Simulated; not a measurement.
Crystal: ZrO2.

```
CELL_PARAMETERS angstrom
5.26000 0.00000 0.00000
0.00000 5.06800 0.00000
0.00000 0.00000 5.07700
ATOMIC_POSITIONS crystal
Zr 0.53000 0.73300 0.25000
Zr 0.47000 0.26700 0.75000
Zr 0.03000 0.26700 0.25000
Zr 0.97000 0.73300 0.75000
O 0.72900 0.46300 0.50000
O 0.27100 0.53700 0.00000
O 0.22900 0.53700 0.50000
O 0.77100 0.46300 0.00000
O 0.86100 0.93200 0.39400
O 0.13900 0.06800 0.89400
O 0.36100 0.06800 0.39400
O 0.63900 0.93200 0.89400
```

Measurements of this composition are mostly on another form, of space group No. 14.

Base run:

* Program: an electronic-structure code
* Functional: PBEsol
* Potentials or basis: all-electron LAPW, scalar-relativistic
* Cutoff: 334 eV
* Density cutoff: 1335 eV
* Basis error allowed: 0.002 eV/atom
* k mesh: 5 × 5 × 5
* Occupations: fermi-dirac, width 0.05 eV
* Spin: no spin polarisation

Its results: band gap on the k mesh 3.82 eV, indirect (least direct gap 4.02 eV); pressure -1.0 GPa; largest force 0.217 eV/Å.

Question: The run is repeated on the same cell with these changes: functional from PBEsol to PBE. What comes out?

Answer: Band gap on the k mesh 3.89 eV, indirect (least direct gap 4.07 eV); pressure 6.2 GPa; largest force 0.238 eV/Å.

PBE binds less tightly than PBEsol, so the same cell stands under more pressure.

Not every run made on this cell is shown here.

Wall-clock times with 12 atoms in the input: PBE band structure, 70 s; PBEsol band structure, 71 s. They ran on 8 threads of Intel Xeon at 2.7 GHz. Launch command: `dft run input.yaml --threads 8 --pin off --max-ram 24576MiB --backend cpu --events-out ev --progress --plain --runs-dir out`. Each time covers all that its run computed. The hosts were shared, so the times are rough. The program was a development build.
